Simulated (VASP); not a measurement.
## NbTe2 under changes of volume

One of the cells (24.790 Å³/atom); the others are scaled copies at fixed shape and fractional positions:

```
CELL_PARAMETERS angstrom
3.60523 0.00000 0.00000
-1.80261 3.12222 0.00000
0.00000 0.00000 6.60687
ATOMIC_POSITIONS crystal
Te 0.33333 0.66667 0.27576
Te 0.66667 0.33333 0.72424
Nb 0.00000 0.00000 0.00000
```

Measurements of this composition are mostly on another form, of space group No. 12.

```yaml
Program: VASP 6.6.1
Functional: LDA
Potentials_or_basis: VASP PAW LDA potentials, release 64 (Te, Nb_sv)
Cutoff: 520 eV
k_mesh: 8 × 8 × 4
Occupations: fermi-dirac, width 0.05 eV
Spin: no spin polarisation
```

| volume (Å³/atom) | energy over the lowest point (meV/atom) | pressure (GPa) | largest force (eV/Å) |
| --- | --- | --- | --- |
| 23.798 | ? | ? | ? |
| 24.294 | 3.21 | 2.0 | 0.217 |
| 24.790 | 0.00 | 0.0 | 0.018 |
| 25.285 | 2.78 | -1.8 | 0.236 |
| 25.781 | 10.96 | -3.5 | 0.439 |

Task: What does the run at 23.798 Å³/atom give?

Result: Energy over the lowest point 13.04 meV/atom; pressure 4.3 GPa; largest force 0.472 eV/Å.

Worked out: A Birch-Murnaghan fit of order 2 (a polynomial in V^(-2/3)) to the other rows has its minimum at 24.80 Å³/atom with B0 = V·E''(V) = 96 GPa at fixed shape and positions, which overstates the stiffness. It gives 13.03 meV/atom at 23.798 Å³/atom, against the run's 13.04, and -dE/dV = 4.3 GPa, against 4.3.

Energies are extrapolated to zero smearing.

Time and hardware: 5 timed runs behind this (LDA equation of state; inputs of 3 atoms) took 31 to 43 s of wall time each (median 35 s), on one MPI rank of Intel Xeon 6975P-C (Granite Rapids). Launch command: `mpirun -np 1 vasp_std > vasp.out`. The hosts were shared with other jobs, which can slow a run.
